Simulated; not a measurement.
Crystal: CuO.

```
CELL_PARAMETERS angstrom
0.00000 2.11656 2.11656
2.11656 0.00000 2.11656
2.11656 2.11656 0.00000
ATOMIC_POSITIONS crystal
Cu 0.02950 0.02810 0.90803
O 0.47050 0.47190 0.59197
```

The cell comes from a database or a generator and needn't be the stable form of this composition.

Program: an electronic-structure code. Alike in all runs: potentials or basis built-in PAW; no spin polarisation; cell as given; k mesh 11 × 11 × 11; smearing fermi-dirac 0.05 eV.

Question: Order these runs on this cell by their pressure, lowest first.
A. level LDA+U; U Cu d U = 5.3 eV; cutoff (eV) 420; points for each segment of the path 14; hubbard projectors ortho-atomic (the default); double counting fll (the default)
B. level r2SCAN+U; U Cu d U = 4.5 eV; cutoff (eV) 500; points for each segment of the path 14; hubbard projectors ortho-atomic (the default); double counting fll (the default)
C. level LDA; cutoff (eV) 420
D. level r2SCAN; cutoff (eV) 500; points for each segment of the path 14

Answer: C (1.5 GPa), A (4.4 GPa), D (11.0 GPa), B (13.1 GPa).

Caveats: an odd number of electrons without spin polarisation forces a metal; a magnetic or distorted state may lie lower; the run has no spin polarisation; the PAW data sets come from PBE, with cores solved anew for the run's functional, which leaves a small shift of forces and pressure; U without spin polarisation on a metal has little footing (some runs).

Runs at the PBE level aren't shown here.

Run times: 4 timed runs behind this (inputs of 2 atoms) took 25 to 41 s of wall time each, on 2 threads of Arm Neoverse V1 or Arm Neoverse V2. Among them: LDA+U band structure, 25 s; r2SCAN band structure, 29 s; r2SCAN+U band structure, 41 s. The times give a sense of scale, and aren't a controlled comparison. The hosts were shared, so the times are rough. The program was a development build.
